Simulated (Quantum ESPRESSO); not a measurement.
SnAs:

```
Sn As
1.0
     0.00000    2.84050    2.84050
     2.84050    0.00000    2.84050
     2.84050    2.84050    0.00000
Sn As
1 1
Direct
  0.00000 0.00000 0.00000
  0.50000 0.50000 0.50000
```

Base run:

| Quantity | Value |
| --- | --- |
| Program | Quantum ESPRESSO 7.5 |
| Functional | LDA |
| Potentials or basis | PseudoDojo 0.4.1 SR LDA standard |
| Cutoff | 1088 eV |
| Density cutoff | 4354 eV |
| k mesh | 8 × 8 × 8 |
| Occupations | fermi-dirac, width 0.05 eV |
| Spin | no spin polarisation |

Its results: band gap on the k mesh none (metal or under the smearing width); pressure -0.5 GPa.

**Question.** The run is repeated on the same cell with these changes: functional from LDA to PBEsol; potentials or basis from PseudoDojo 0.4.1 SR LDA standard to PseudoDojo 0.4.1 SR PBEsol standard; cutoff from 1088 eV to 1143 eV; density cutoff from 4354 eV to 4572 eV. What comes out?

**Answer.** Band gap on the k mesh none (metal or under the smearing width); pressure 1.5 GPa.

Caveats: spin-orbit coupling is left out, which moves the levels of the heavy elements.

Wall times with 2 atoms in the input: PBEsol band structure, 66 s on one thread of Intel Xeon Platinum 8488C (Sapphire Rapids); LDA band structure, 88 s on one thread of Arm Neoverse V1. This isn't a like-for-like benchmark. The hosts were shared with other jobs.
